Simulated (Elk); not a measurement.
**Ga in Elk: convergence with k mesh**

Input of the first run (k mesh 2 × 2 × 2); the others differ in this setting and in those tied to it:

File elk.in:

```
tasks
  0

xctype
  22

rgkmax
  8.0

gmaxvr
  14.0

lmaxapw
  10

lmaxo
  10

nrmtscf
  1.5

nempty
  8

epspot
  1e-06

epsengy
  1e-05

maxscl
  120

stype
  3

swidth
  0.001837466

tforce
  .true.

sppath
  './'

avec
  2.74010288071 -7.68173669660 0.00000000000
  2.74010288071 7.68173669660 0.00000000000
  0.00000000000 0.00000000000 5.99043181506

atoms
  1
  'Ga.in'
  2
  0.1330000000 0.8670000000 0.7500000000   0.000 0.000 0.000
  0.8670000000 0.1330000000 0.2500000000   0.000 0.000 0.000

ngridk
  2 2 2
```

File Ga.in:

```
 'Ga'                                       : spsymb
 'gallium'                                  : spname
  -31.0000                                  : spzn
   127097.2539                              : spmass
  0.359211E-06    2.4000    55.5610    500    : rminsp, rmt, rmaxsp, nrmt
  11                                        : nstsp
   1   0   1   2.00000  T                   : nsp, lsp, ksp, occsp, spcore
   2   0   1   2.00000  T
   2   1   1   2.00000  T
   2   1   2   4.00000  T
   3   0   1   2.00000  T
   3   1   1   2.00000  T
   3   1   2   4.00000  T
   3   2   2   4.00000  F
   3   2   3   6.00000  F
   4   0   1   2.00000  F
   4   1   1   1.00000  F
   1                                        : apword
    0.1500   0  F                           : apwe0, apwdm, apwve
   0                                        : nlx
   4                                        : nlorb
   0   2                                    : lorbl, lorbord
    0.1500   0  F                           : lorbe0, lorbdm, lorbve
    0.1500   1  F
   1   2                                    : lorbl, lorbord
    0.1500   0  F                           : lorbe0, lorbdm, lorbve
    0.1500   1  F
   2   2                                    : lorbl, lorbord
    0.1500   0  F                           : lorbe0, lorbdm, lorbve
    0.1500   1  F
   2   2                                    : lorbl, lorbord
    0.1500   0  F                           : lorbe0, lorbdm, lorbve
   -0.7036   0  T
```

Potentials or basis: APW+lo.

Launch:

```sh
$ OMP_NUM_THREADS=2 elk
```

This isn't the form of Ga at room conditions, which is orthorhombic.

Hardware: 2 threads of Arm Neoverse V1, on a shared host.

```tsv
k mesh	energy less the tightest run, at zero smearing (meV/atom)	largest force (eV/Å)	SCF cycles	CPU time (s)	peak memory (GiB)
2 × 2 × 2	-238.35	0.872	16	9.1	0.11
4 × 4 × 3	30.64	0.033	16	17	0.1
5 × 5 × 4	-18.62	0.314	16	30	0.11
6 × 6 × 5	2.71	0.159	16	41	0.11
8 × 8 × 6	4.48	0.136	16	89	0.12
10 × 10 × 8	-13.58	0.210	16	160	0.13
12 × 12 × 10	3.09	0.193	16	270	0.14
14 × 14 × 12	0.00	0.202	16	410	0.15
```

Not settled before the last step: the energy (to 1 meV/atom), the largest force (to 0.005 eV/Å). Meshes of other sizes hit other points, so gaps and Fermi surfaces needn't settle smoothly. The tightest run that finished is the yardstick and may itself not be fully converged.

Caveat, for the tightest run too: forces at this basis size can be off by some per cent; some core charge leaks from the spheres.
